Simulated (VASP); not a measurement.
# Deformation potentials: cutoff ENCUT (eV) in 6 materials

VASP 6.6.1, deformation potentials with PBE. Wanted: valence deformation potential b within 0.03 eV.

How a row was found: one setting at a time is tightened, the rest of the input stays as it is, and the loosest value from which all tighter runs agree with the tightest within half of the tolerance is taken.

| Material | Cutoff ENCUT (eV) |
|---|---|
| PbSe (Fm-3m) | 240 |
| InP (F-43m) | 260 |
| Si (Fd-3m) | 320 |
| SiC (F-43m) | 520 |
| MgO (Fm-3m) | 520 |
| CaF₂ (Fm-3m) | 520 |

Time and hardware: 6 timed runs behind this (PBE relaxation) took 21 to 58 min of wall time each (median 38 min), on 2 MPI ranks of various AMD EPYC and Intel Xeon processors. Shared hosts.
